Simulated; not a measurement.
## 17O nuclear quadrupole resonance in H₆OF₄

Cell: a Materials Project structure (computed, not necessarily an observed phase), atoms as given.

Space group P-1 (No. 2); a = 5.3864, b = 6.1136, c = 6.7937 Å, α = 101.98°, β = 113.15°, γ = 107.73°.

```csv
site,Wyckoff,site symmetry,x,y,z
H1,2i,1,0.5665,0.7708,0.0027
H3,2i,1,0.4008,0.5266,0.7609
H5,2i,1,0.7255,0.7606,0.8384
H7,2i,1,0.6075,0.1804,0.7493
H9,2i,1,0.8798,0.3078,0.6050
H11,2i,1,0.9129,0.8098,0.6146
O,2i,1,0.5994,0.6615,0.8938
F15,2i,1,0.5334,0.0991,0.8384
F17,2i,1,0.6979,0.3088,0.6200
F19,2i,1,0.1146,0.3195,0.5871
F21,2i,1,0.0722,0.0980,0.2379
```

One atom of each set is listed.

The numbers come from a DFT calculation (PBE, plane waves and PAW, scalar-relativistic, 420 eV cutoff, Γ-centred 5×4×4 k-points, Fermi–Dirac smearing 0.02 eV).

17O: I = 5/2, Q = -25.58 mb (year-2017 value). Static lattice, zero field.

Question: The simulated lines lie at 1.29, 2.56 MHz. What are |C_Q|, η and |V_zz| at O?

Answer: For I = 5/2 and η = 0 the lines are 3|C_Q|/20 and twice that; η pulls their ratio below 2. Here |C_Q| = 8.53 MHz, η = 0.07 and |V_zz| = 13.78 × 10²¹ V/m². The calculation gives V_zz negative; the lines don't show the sign. The site has 3 H at 1.00–1.02 Å.

At O V_zz stands upright on the plane through its three neighbours (within 1°).

At this cell the principal stresses reach 5 GPa in size with PBE, which can matter for small gradients. The largest force is 0.4 eV/Å, so the atoms aren't at the calculated equilibrium and relaxing them would move these values.

Hardware: 1 thread of Intel Xeon Platinum 8488C (Sapphire Rapids) (x86_64; 48 cores open to the job, memory cap 2.5 GiB, no GPU), a shared host with a load of 0.5 a core. Wall time 27 s, CPU time 27 s, peak memory 0.74 GiB.
